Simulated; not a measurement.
The system is Ga2O3.

```
Ga O
1.0
     2.49125    1.43832    4.47767
    -2.49125    1.43832    4.47767
     0.00000   -2.87665    4.47767
Ga O
4 6
Direct
  0.32754 0.37303 0.43393
  0.12269 0.19965 0.13099
  0.65757 0.66816 0.60678
  0.81180 0.86061 0.86442
  0.57197 0.93750 0.25977
  0.29310 0.54461 0.89917
  0.96916 0.19729 0.57532
  0.48827 0.00283 0.76204
  0.74937 0.42509 0.02939
  0.00853 0.79124 0.43819
```

Base run:

```yaml
Program: an electronic-structure code
Functional: LDA
Potentials_or_basis: built-in PAW
Cutoff: 420 eV
Density_cutoff: 1680 eV
k_mesh: 7 × 7 × 7
Occupations: fermi-dirac, width 0.05 eV
Spin: no spin polarisation
```

Its results: band gap on the k mesh 1.75 eV, direct; pressure 5.9 GPa; largest force 6.299 eV/Å.

**Question.** The run is repeated on the same cell with these changes: functional from LDA to r2SCAN; cutoff from 420 eV to 500 eV; density cutoff from 1680 eV to 2000 eV. What comes out?

**Answer.** Band gap on the k mesh 2.42 eV, direct; pressure 11.9 GPa; largest force 6.860 eV/Å.

r2SCAN gives the wider gap, since meta-GGAs in the generalised Kohn-Sham scheme recover part of the derivative discontinuity.

Caveats: the PAW data sets come from PBE, with cores solved anew for the run's functional, which leaves a small shift of forces and pressure; forces of over 1 eV/Å show positions far from the minimum, so gaps and moduli don't describe the material at rest.

Not every run made on this cell is shown here.

Wall times with 10 atoms in the input: LDA band structure, 55 s on 4 threads of Arm Neoverse V2; r2SCAN band structure, 2.7 min on 4 threads of Intel Xeon at 2.5 GHz (Skylake/Cascade Lake). Launch command: `dft run input.yaml --threads 4 --pin off --max-ram 11264MiB --backend cpu --events-out ev --progress --plain --runs-dir out`. This isn't a like-for-like benchmark. The hosts were shared with other jobs. The program was a development build.
